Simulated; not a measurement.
Runs of the program on Cu2S. The structure is cubic, space group Fm-3m (No. 225). Conventional cell: a = 5.553 Å, b = 5.553 Å, c = 5.553 Å, α = 90.00°, β = 90.00°, γ = 90.00°. Around Cu (site symmetry -43m) lie 4 S at 2.40 Å. Around S (site symmetry m-3m) lie 8 Cu at 2.40 Å. The cell comes from a database or a generator and needn't be the stable form of this composition.

```csv
share of exact exchange,gap on the mesh (eV),pressure (GPa)
0.4,1.25,2.7
0.25,(c),(b)
0.5,1.84,3.1
0.3,(a),2.2
```

Alike in all rows: task single point; level HSE06 form with a typed share of exact exchange; potentials or basis built-in PAW; no spin polarisation; cell as given; k mesh 4 × 4 × 4; cutoff (eV) 420; smearing fermi-dirac 0.05 eV; the mesh is coarse, so values aren't converged.

Question: Fill in the values left out.

Answer: (a) 0.67; (b) 2.0; (c) 0.38.

Caveats: all runs use coarse meshes; the PAW data sets come from PBE, with cores solved anew for the run's functional, which leaves a small shift of forces and pressure; the thresholds are loose for stress.

Cost: 4 timed runs behind this (inputs of 3 atoms) took 6.6 to 7.1 s of wall time each, on 2 threads of Intel Xeon 6975P-C (Granite Rapids). Launch command: `dft run input.yaml --threads 2 --pin off --max-ram 5632MiB --backend cpu --events-out ev --progress --plain --runs-dir out`. The hosts were shared, and the program was a development build.
